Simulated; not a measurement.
## Notes on NaNbO$_{3}$

```
Na Nb O
1.0
     3.93582    0.00000    0.00000
     0.00000    3.93582    0.00000
     0.00000    0.00000    3.93582
Na Nb O
1 1 3
Direct
  0.00000 0.00000 0.00000
  0.50000 0.50000 0.50000
  0.50000 0.50000 0.00000
  0.00000 0.50000 0.50000
  0.50000 0.00000 0.50000
```

Single point with PBE, spin-orbit coupling. Cutoff 420 eV, PAW datasets, 7×7×7 Γ-centred k mesh, gaussian filling (width 0.0428 eV).

The state carries no moments; the state need not be the lowest.

Problem. What does the stress say?

Solution. The pressure is 5.9 GPa (compression positive), so with the atoms held at these fractions the cell would first expand.

Problem. Are the atoms at rest?

Solution. The forces vanish by the symmetry of the sites.

Problem. Which element gives electrons and which takes them?

Solution. Bader charges in e: Na +0.89, Nb +2.79, O -1.23. In the mean Nb gives up most and O takes most.

Problem. What is the band gap?

Solution. The gap is 1.68 eV, indirect (the least direct gap found is 2.39 eV).

Origin: a database entry at a rescaled volume. Caveats: the SCF threshold is loose for a stress.

Timing: the run behind this (5 atoms in its input) took 52 s of wall time on 2 threads (processor not recorded). The program was a development build.
